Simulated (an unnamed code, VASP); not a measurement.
# GaAs: VASP beside the unnamed code

```
As Ga
1.0
     3.99359    0.00000    0.00000
    -1.99680    3.45855    0.00000
     0.00000    0.00000    6.58611
As Ga
2 2
Direct
  0.66667 0.33333 0.87402
  0.33333 0.66667 0.37402
  0.66667 0.33333 0.49998
  0.33333 0.66667 0.99998
```

Measurements of this composition are mostly on another form, of space group No. 216.

Alike in both runs: task single point; functional PBE; k mesh 8 × 8 × 4; occupations gaussian, width 0.014 eV; no spin polarisation.

|  | VASP | unnamed code |
| --- | --- | --- |
| version | VASP 6.6.1 | unnamed code |
| potentials or method | VASP PAW PBE potentials, release 64 (As, Ga_d) | unnamed-code PAW |
| plane-wave cutoff (eV) | 520 | 420 |
| valence electrons in the cell | 36 | 56 |

The unnamed code gave:

| Property | Result |
| --- | --- |
| gap on the k mesh at the Fermi level (eV) | 0.47 |
| least direct gap on the mesh (eV) | 0.47 |
| pressure (GPa) | 2.7 |
| largest component of the traceless stress (GPa) | 0.08 |
| rms of the force components (eV/Å) | 0.008 |

Q: Which values does VASP return?

A: gap on the k mesh at the Fermi level (eV): 0.47; least direct gap on the mesh (eV): 0.47; pressure (GPa): 3.0; largest component of the traceless stress (GPa): 0.07; rms of the force components (eV/Å): 0.008.

Atom by atom the forces differ by 0.000 eV/Å (rms over components). The two sets of potentials don't hold the same shells in valence.

A k mesh can miss the band edges. PBE gaps usually lie below the measured ones, often by a third to a half.

How long it took:

|  | VASP | unnamed code |
| --- | --- | --- |
| wall time | not given | 2.9 s |
| run on | 1 core | 2 threads |
| processor | Intel Xeon Platinum 8375C (Ice Lake) | Intel Xeon Platinum 8488C (Sapphire Rapids) |
| launch command | `mpirun -np 1 vasp_std > vasp.out` | `dft run input.yaml --threads 2 --pin off --max-ram 5632MiB --backend cpu --events-out ev --progress --plain --runs-dir out` |

Each run was timed once on a host shared with other jobs, which can slow it. A run may also have computed things that aren't shown. The unnamed code was a development build.
